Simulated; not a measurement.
**How far is PAW off for InTe?**

```yaml
crystal:
  lattice:
    - [0.00000, 2.88500, 2.88500]
    - [2.88500, 0.00000, 2.88500]
    - [2.88500, 2.88500, 0.00000]
  atoms:
    - { symbol: In, position: [0.00000, 0.00000, 0.00000] }
    - { symbol: Te, position: [0.50000, 0.50000, 0.50000] }
```

Atoms are numbered in the order listed.

The geometry is COD entry 1537681, unchecked; take it as a test cell.

No spin–orbit coupling, which matters for the heavy atoms here.

All numbers are computed: DFT, PBEsol, PAW with the program's default frozen-core files, scalar-relativistic; DFT, PBEsol, all-electron LAPW, scalar-relativistic.

For PAW: a Γ-centred 10×10×10 k mesh, Fermi–Dirac smearing of 0.03 eV, cutoff 420 eV, no spin polarisation; the PAW files were made with PBE, and the program remakes their frozen cores for this functional. LAPW targets a basis error of 0.5 meV/atom. The runs share mesh, smearing and spin set-up. Plane-wave (PAW) pressures include the program's estimate of the Pulay term.

Stress and pressure are positive in compression.

Levels count from the Fermi level.

PAW results:

| quantity | PAW |
| --- | --- |
| pressure (GPa) | 15.60 |
| highest filled level at K (eV) | -1.871 |
| lowest empty level at K (eV) | 3.674 |
| highest filled level at Γ (eV) | -1.456 |
| lowest empty level at Γ (eV) | 5.152 |

Question: What does LAPW (all electrons) give for the same quantities?

Answer: 
```csv
quantity,LAPW
pressure (GPa),15.62
highest filled level at K (eV),-1.871
lowest empty level at K (eV),3.673
highest filled level at Γ (eV),-1.456
lowest empty level at Γ (eV),5.150
```

Run times: of two timed runs behind this (inputs of 2 atoms), the shorter took 14 s of wall time and the longer 25 s, on one thread of Arm Neoverse V2. Launch command: `dft run input.yaml --threads 1 --pin off --max-ram 3072MiB --backend cpu --events-out ev --progress --plain --runs-dir out`. The hosts were shared, so the times are rough. The program was a development build.
